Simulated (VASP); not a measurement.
# HfB (Fm-3m) in VASP: a series of runs

One crystal, HfB, is run at these levels: PBE; tasks: single point.

Everything below comes from runs of VASP 6.6.1. Logs are shortened: lines on timing, memory, paths and dates and some standing lists are left out, and cuts for length are marked.

## Step 1: The structure

It takes space group Fm-3m (No. 225, cubic). The conventional cell has a = 4.620 Å, b = 4.620 Å, c = 4.620 Å, α = 90.00°, β = 90.00°, γ = 90.00°. Hf (site symmetry m-3m) is surrounded by 6 B at 2.31 Å. Around B (site symmetry m-3m) lie 6 Hf at 2.31 Å.

## Step 2: Single point, PBE

The input, INCAR:

```
SYSTEM = HfB
  PREC = Accurate
  ENCUT = 280
  EDIFF = 1E-7
  ISMEAR = 0
  SIGMA = 0.2
  LREAL = .FALSE.
  LASPH = .TRUE.
  NELM = 100
  ALGO = Normal
  ISIF = 2
  LWAVE = .FALSE.
  LCHARG = .FALSE.
  GGA = PE
  ADDGRID = .FALSE.
```

The input, KPOINTS:

```
Automatic mesh
0
G
  15 15 15
  0 0 0
```

The input, POSCAR:

```
HfB
1.0
    0.0000000000      2.3100000000      2.3100000000
    2.3100000000      0.0000000000      2.3100000000
    2.3100000000      2.3100000000      0.0000000000
Hf B
1 1
Direct
    0.5000000000      0.5000000000      0.5000000000
    0.0000000000      0.0000000000      0.0000000000
```

Potentials or basis: VASP PAW PBE potentials, release 64 (Hf_pv, B_s).

Started as:

```bash
$ cat potpaw_PBE.64/Hf_pv/POTCAR potpaw_PBE.64/B_s/POTCAR > POTCAR
$ mpirun -np 1 vasp_std > vasp.out
```

OUTCAR:

```text
SYSTEM = HfB
   PREC = Accurate
   ENCUT = 280
   EDIFF = 1E-7
   ISMEAR = 0
   LREAL = .FALSE.
   LASPH = .TRUE.
   NELM = 100
   ISIF = 2
   GGA = PE

 Found    120 irreducible k-points:

 Following reciprocal coordinates:
            Coordinates               Weight
  0.000000  0.000000  0.000000      1.000000
  0.066667  0.000000  0.000000      8.000000
  0.133333  0.000000  0.000000      8.000000
  0.200000  0.000000  0.000000      8.000000
  0.266667  0.000000  0.000000      8.000000
  0.333333  0.000000  0.000000      8.000000
   k-points           NKPTS =    120   k-points in BZ     NKDIM =    120   number of bands    NBANDS=     10
   number of dos      NEDOS =    301   number of ions     NIONS =      2
   total plane-waves  NPLWV =   5832
   dimension x,y,z NGX =    18 NGY =   18 NGZ =   18
   dimension x,y,z NGXF=    36 NGYF=   36 NGZF=   36
   ions per type =               1   1
   NGX,Y,Z   is equivalent  to a cutoff of   9.16,  9.16,  9.16 a.u.
   NGXF,Y,Z  is equivalent  to a cutoff of  18.32, 18.32, 18.32 a.u.
 SYSTEM =  HfB
   PREC   = accura    normal or accurate (medium, high low for compatibility)
   ISTART =      0    job   : 0-new  1-cont  2-samecut
   ICHARG =      2    charge: 1-file 2-atom 10-const
   ISPIN  =      1    spin polarized calculation?
   LNONCOLLINEAR =      F non collinear calculations
   LSORBIT =      F    spin-orbit coupling
   LASPH  =      T    aspherical Exc in radial PAW
   ENCUT  =  280.0 eV  20.58 Ry    4.54 a.u.   4.46  4.46  4.46*2*pi/ulx,y,z
   NELM   =    100;   NELMIN=  2; NELMDL= -5     # of ELM steps
   EDIFF  = 0.1E-06   stopping-criterion for ELM
   LREAL  =      F    real-space projection
   EDIFFG = 0.1E-05   stopping-criterion for IOM
   NSW    =      0    number of steps for IOM
   IBRION =     -1    ionic relax: 0-MD 1-quasi-New 2-CG
   NFREE  =      0    steps in history (QN), initial steepest desc. (CG)
   ISIF   =      2    stress and relaxation
   ISYM   =      2    0-nonsym 1-usesym 2-fastsym
   POTIM  = 0.5000    time-step for ionic-motion
   TEBEG  =    0.0;   TEEND  =   0.0 temperature during run
   PSTRESS=    0.0 pullay stress
   NELECT =      13.0000    total number of electrons
   NUPDOWN=      -1.0000    fix difference up-down
   EMIN   =  10.00;   EMAX   =-10.00  energy-range for DOS
   EFERMI =   0.00;   METHOD = LEGACY
   ISMEAR =     0;   SIGMA  =   0.20  broadening in eV -4-tet -1-fermi 0-gaus
   EFERMI_NEDOS =   21; number of points for ismear=-14 and -15
   IALGO  =     38    algorithm
   IMIX   =      4    mixing-type and parameters
     AMIX     =   0.40;   BMIX     =  1.00
     AMIX_MAG =   1.60;   BMIX_MAG =  1.00
  volume/ion in A,a.u.               =      12.33        83.18
  Fermi-wavevector in a.u.,A,eV,Ry     =   1.322617  2.499383 23.800871  1.749315
  Thomas-Fermi vector in A             =   2.452285
   LORBIT       =      0    0 simple, 1 ext, 2 COOP (PROOUT), +10 PAW based schemes
   GGA     = PE    functional components
   LHFCALC =     F    Hartree Fock is set to
   AEXX    =    0.0000 exact exchange contribution
   IVDW    =     0    specifies the selected vdW correction
   LEPSILON=     F    determine dielectric tensor
   LRPA    =     F    only Hartree local field effects (RPA)
 non-spin polarized calculation
 Gauss-broadening in eV      SIGMA  =   0.20
  energy-cutoff  :      280.00
  volume of cell :       24.65
 maximum number of plane-waves:       274
 NGX is ok and might be reduce to    18
   NGX =  9   NGY =  9   NGZ =  9

 number of electron      12.9999995 magnetization

 Free energy of the ion-electron system (eV)
  ---------------------------------------------------
  ext. energy  EPLUGINS =         0.00000000
  ---------------------------------------------------
  free energy    TOTEN  =       -17.14119434 eV

  energy without entropy =      -17.12193286  energy(sigma->0) =      -17.13156360

 E-fermi :   5.7551     XC(G=0): -12.2692

 val. band max:        5.7272996303   @ k =  -0.1333   0.2000   0.0667
 cond. band min:       5.7681285942   @ k =   0.4000   0.2667   0.1333
 fundamental gap:      0.0408289639
 Fermi energy:         5.7551117375

 k-point     1 :       0.0000    0.0000    0.0000
  band No.  band energies     occupation
      1     -22.5620      2.00000
      2     -22.5620      2.00000
      3     -22.5620      2.00000
      4      -3.8453      2.00000
      5       7.9351      0.00000
      6       7.9351      0.00000
      7       7.9351      0.00000
      8       9.7003      0.00000
      9       9.7003      0.00000
     10       9.7003      0.00000

 k-point     2 :       0.0667    0.0000    0.0000
  band No.  band energies     occupation
      1     -22.5963      2.00000
      2     -22.5657      2.00000
      3     -22.5657      2.00000
      4      -3.7157      2.00000
      5       7.4664      0.00000
      6       7.8427      0.00000
      7       7.8427      0.00000
      8       8.8078      0.00000
      9       8.8078      0.00000
     10       9.9539      0.00000

 k-point     3 :       0.1333    0.0000    0.0000
  band No.  band energies     occupation
      1     -22.6909      2.00000
      2     -22.5754      2.00000
      3     -22.5754      2.00000
      4      -3.3390      2.00000
      5       6.5296      0.00000
      6       7.1436      0.00000
      7       7.1436      0.00000
      8       8.7567      0.00000
      9       8.7567      0.00000
     10      10.3352      0.00000

 k-point     4 :       0.2000    0.0000    0.0000
  band No.  band energies     occupation
      1     -22.8274      2.00000
      2     -22.5896      2.00000
      3     -22.5896      2.00000
      4      -2.7497      2.00000
      5       5.4975      1.93153
      6       6.2727      0.00025
      7       6.2727      0.00025
      8       9.2474      0.00000
      9       9.2474      0.00000
     10      10.6525      0.00000

 k-point     5 :       0.2667    0.0000    0.0000
  band No.  band energies     occupation
      1     -22.9790      2.00000
      2     -22.6056      2.00000
      3     -22.6056      2.00000
      4      -1.9988      2.00000
      5       4.4853      2.00000
      6       5.5309      1.88708
      7       5.5309      1.88708
      8       9.9626      0.00000
      9       9.9626      0.00000
     10      10.9874      0.00000

 k-point     6 :       0.3333    0.0000    0.0000
  band No.  band energies     occupation
      1     -23.1197      2.00000
      2     -22.6206      2.00000
      3     -22.6206      2.00000
      4      -1.1486      2.00000
      5       3.5287      2.00000
      6       4.9627      2.00000
      7       4.9627      2.00000
      8      10.8035      0.00000
      9      10.8035      0.00000
     10      11.4535      0.00000

 [... further k-points ...]

------------------------ aborting loop because EDIFF is reached ----------------------------------------

  FORCE on cell =-STRESS in cart. coord.  units (eV):
  Direction    XX          YY          ZZ          XY          YZ          ZX
  --------------------------------------------------------------------------------------
  -------------------------------------------------------------------------------------
  Total        4.5884822      4.5884822      4.5884822      0.0000000      0.0000000      0.0000000
  in kB      298.2041607    298.2041607    298.2041607      0.0000000      0.0000000      0.0000000
  external PRESSURE =     298.2041607 kB  Pullay stress =       0.0000000 kB

 VOLUME and BASIS-vectors are now :
 -----------------------------------------------------------------------------
  energy-cutoff  :      280.00
  volume of cell :       24.65
      direct lattice vectors                 reciprocal lattice vectors
     0.000000000  2.310000000  2.310000000    -0.216450216  0.216450216  0.216450216
     2.310000000  0.000000000  2.310000000     0.216450216 -0.216450216  0.216450216
     2.310000000  2.310000000  0.000000000     0.216450216  0.216450216 -0.216450216

 POSITION                                       TOTAL-FORCE (eV/Angst)
 -----------------------------------------------------------------------------------
      2.31000      2.31000      2.31000         0.000000      0.000000      0.000000
      0.00000      0.00000      0.00000        -0.000000     -0.000000     -0.000000
 -----------------------------------------------------------------------------------
    total drift:                               -0.000000     -0.000000     -0.000000

  FREE ENERGIE OF THE ION-ELECTRON SYSTEM (eV)
  ---------------------------------------------------
  free  energy   TOTEN  =       -17.1411943373 eV

  energy  without entropy=      -17.1219328556  energy(sigma->0) =      -17.13156360
```

Run time: 6.2 s. Hardware: 1 thread of Intel Xeon 6975P-C (Granite Rapids), shared host; peak memory 0.12 GiB.

The run converged, but some of its settings lie outside the range that counts as converged, so its numbers aren't taken as properties of the crystal.

What came out:

- Free energy: -17.1412 eV
- Band gap on the k mesh: none (metal or under the smearing width)

Caveat: the cutoff is under 1.25 times the usual one of these potentials, so pressure, stress and relaxed cells hold a basis-set (Pulay) error; the pressure on the cell as given is tens of GPa.

## Step 3: Single point, PBE

INCAR is that of step 2.

KPOINTS is that of step 2.

The input, POSCAR:

```
HfB
1.0
    0.0000000000      2.3100000000      2.3100000000
    2.3100000000      0.0000000000      2.3100000000
    2.3100000000      2.3100000000      0.0000000000
Hf B
1 1
Direct
    0.5151560000      0.4972490000      0.5170180000
   -0.0078840000     -0.0130770000      0.0248910000
```

Potentials or basis: VASP PAW PBE potentials, release 64 (Hf_pv, B_s).

Started as:

```bash
$ cat potpaw_PBE.64/Hf_pv/POTCAR potpaw_PBE.64/B_s/POTCAR > POTCAR
$ mpirun -np 1 vasp_std > vasp.out
```

Run time: 69 s. Hardware: 1 thread of Intel Xeon 6975P-C (Granite Rapids), shared host; peak memory 0.31 GiB.

The run converged, but some of its settings lie outside the range that counts as converged, so its numbers aren't taken as properties of the crystal.

Results:

```
Free energy            : -17.0996 eV
Largest force          : 0.992 eV/Å
Band gap on the k mesh : none (metal or under the smearing width)
```

Caveat: the cutoff is under 1.25 times the usual one of these potentials, so pressure, stress and relaxed cells hold a basis-set (Pulay) error.
